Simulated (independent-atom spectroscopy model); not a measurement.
## Simulated characterisation of CeAs

Density 6.418 g/cm³ (from a cell in the Crystallography Open Database); formula mass 215 g/mol; mass fractions Ce 65.2 %, As 34.8 %.

**Photon attenuation.** Calculated by the mixture rule from the Elam, Ravel and Sieber tables (narrow beam).

| hν (keV) | μ/ρ (cm²/g) | half-value layer (mm) | photo (%) | coherent (%) | incoherent (%) |
| --- | --- | --- | --- | --- | --- |
| 4.18 | 432.8 | 0.00250 | 98.8 | 1.2 | 0.0 |
| 5 | 272.9 | 0.00396 | 98.3 | 1.7 | 0.0 |
| 6.02 | 374.1 | 0.00289 | 98.9 | 1.1 | 0.0 |
| 10 | 150.0 | 0.00720 | 98.2 | 1.7 | 0.0 |
| 15 | 80.87 | 0.0134 | 97.8 | 2.1 | 0.1 |
| 40 | 5.753 | 0.188 | 90.4 | 7.7 | 1.9 |
| 59.54 | 7.066 | 0.153 | 95.0 | 3.4 | 1.6 |
| 91.9 | 2.244 | 0.481 | 89.9 | 5.1 | 5.1 |
| 100 | 1.801 | 0.600 | 88.3 | 5.5 | 6.2 |
| 300 | 0.1729 | 6.25 | 41.7 | 7.6 | 50.7 |

**Electron-excited X-ray lines.** Line intensities are computed for a thin foil, without absorption or detector efficiency. Only a fixed set of main lines is modelled (Kα, Kβ; from Sc Lℓ, Lη, Lα, Lβ1-4,6,15, Lγ1-3; from Gd Mα and Mβ, which are rough), and Siegbahn partners within 80 eV are merged at their weighted mean. Lines under 0.5 % are left out.

Conditions: 200 keV beam, spectrum up to 20 keV.

Peaks as energy (keV) (assignment, relative intensity): 1.120 (As Lℓ, 4.7), 1.155 (As Lη, 1.8), 1.282 (As Lα1,2, 100.0), 1.317 (As Lβ1, 42.3), 1.384 (As Lβ3,4, 5.9), 4.289 (Ce Lℓ, 3.8), 4.730 (Ce Lη, 1.2), 4.838 (Ce Lα1,2, 95.8), 5.263 (Ce Lβ1, 42.4), 5.276 (Ce Lβ4, 6.5), 5.363 (Ce Lβ3, 9.8), 5.434 (Ce Lβ6, 0.85), 5.613 (Ce Lβ2,15, 15.5), 6.054 (Ce Lγ1, 7.0), 6.335 (Ce Lγ2,3, 3.8), 10.532 (As Kα1,2, 81.9), 11.724 (As Kβ1,3, 12.0).

**Photoelectron survey.** Simulated without chemical shifts from Dirac-Slater cross sections, dipole angular factors and TPP-2M paths; analyser transmission is flat. The TPP-2M gap parameter is set to 0, which shortens the paths if the solid is an insulator. At this photon energy non-dipole terms are ignored and TPP-2M is extrapolated. Listed are full shells bound by more than 14 eV, with kinetic energy above 150 eV and area above 1 % of the strongest (a doublet is listed only if both partners pass the cuts on binding and kinetic energy, and then whole if its stronger partner passes 1 %); Auger lines and the 2s levels of N, O and F are left out, and shallow levels are bands in real solids.

Conditions: photon energy 9251.7 eV, 60° between source and analyser.

Peaks as binding energy (eV) (assignment, relative intensity): 17.0 (Ce 5p3/2, 1.1), 19.8 (Ce 5p1/2, 0.68), 37.8 (Ce 5s, 1.1), 109.0 (Ce 4d, 3.8), 141.2 (As 3p3/2, 2.2), 146.2 (As 3p1/2, 1.2), 204.7 (As 3s, 4.1), 206.5 (Ce 4p3/2, 7.3), 223.2 (Ce 4p1/2, 4.3), 291.0 (Ce 4s, 5.6), 883.8 (Ce 3d5/2, 10.5), 902.4 (Ce 3d3/2, 7.7), 1187.0 (Ce 3p3/2, 31.6), 1274.0 (Ce 3p1/2, 18.3), 1323.6 (As 2p3/2, 14.4), 1359.1 (As 2p1/2, 8.0), 1436.0 (Ce 3s, 21.0), 1527.0 (As 2s, 23.1), 5723.0 (Ce 2p3/2, 100.0), 6164.0 (Ce 2p1/2, 53.2), 6548.0 (Ce 2s, 38.9).
